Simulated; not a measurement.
TbCu:

```
Tb Cu
1.0
     3.45551    0.00000    0.00000
     0.00000    3.45551    0.00000
     0.00000    0.00000    3.45551
Tb Cu
1 1
Cartesian
  1.7278 1.7278 1.7278
  0.0000 0.0000 0.0000
```

The cell comes from a database or a generator and needn't be the stable form of this composition.

Alike in all runs: program unnamed; functional PBEsol; potentials or basis all-electron LAPW, scalar-relativistic; cutoff 223 eV (chosen from the basis error); basis error allowed 0.001 eV/atom; k mesh 6 × 6 × 6; occupations fermi-dirac, width 0.05 eV; hubbard terms Cu d U = 3 eV, Tb f U = 5 eV.

Starts and where they ended:

```tsv
start	free energy over the lowest (meV/atom)	net moment (μB)	site or absolute moments (μB)	gap
collinear spin, ferrimagnetic start of up to 6 μB	0.0	6.15	Tb +6.11; Cu -0.02	none (metal or under the smearing width)
no spin polarisation	3427.9	-	-	none (metal or under the smearing width)
collinear spin, random start of up to 0.37 μB	0.0	6.15	Tb +6.11; Cu -0.02	none (metal or under the smearing width)
```

Allowing spin polarisation gains 3428 meV/atom. A still lower state may exist.

Caveats: the k mesh is thin for a metal, which can move the energy by tens of meV per atom; an open f shell can end in a state above the lowest; U is the effective U less J, on atomic orbitals that reach past the spheres; the magnetic state may not be the lowest (some runs); the magnetic or orbital state may not be the lowest (some runs); spin-orbit coupling is left out, which moves the levels of the heavy elements (some runs); U without spin polarisation on a metal has little footing (some runs).

Run times: 3 timed runs behind this (PBEsol+U single point; inputs of 2 atoms) needed 12 s to 3.9 min of wall time each, on 2 threads of Arm Neoverse V1. Launch command: `dft run input.yaml --threads 2 --pin off --max-ram 6144MiB --backend cpu --events-out ev --progress --plain --runs-dir out`. The hosts were shared, so the times are rough. The program was a development build.
